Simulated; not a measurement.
# Property card for ScPt3

Level of theory: DFT PBE, scalar-relativistic, plane waves, PAW.

Settings: cutoff 420 eV, Γ-centred mesh 10×10×10 on the computed 4-atom cell, Gaussian smearing of 0.10 eV; no spin polarisation.

The structure is relaxed at this level of theory with its symmetry kept. Whether it is the stable form of this composition wasn't checked.

```xyz
4
Lattice="4.0048 0.0000 0.0000 0.0000 4.0048 0.0000 0.0000 0.0000 4.0048" Properties=species:S:1:pos:R:3 pbc="T T T"
Sc    0.0000    0.0000    0.0000
Pt    0.0000    2.0024    2.0024
Pt    2.0024    0.0000    2.0024
Pt    2.0024    2.0024    0.0000
```

Task: Formation energy from the elements' standard states (uncorrected)?

Result: -1.044 eV/atom.

Task: Density of states at the Fermi level?

Result: 3.40 states/eV per cell.

Task: Löwdin character within 0.5 eV of the Fermi level?

Result: Pt 5d 76 %, Sc 3d 9 %, unprojected 5 %.

Task: Bulk modulus?

Result: 200 GPa.

Task: Its pressure derivative?

Result: 5.1.

Task: Bader charges (e)?

Result: Sc (1 in the cell) 1.64, Pt (3 in the cell) -0.55.

Spin-orbit coupling is left out, which matters for the bands of heavy elements.

Cost: 9 runs of about 2.2 core-minutes in all, on Arm Neoverse V1 (shared hosts).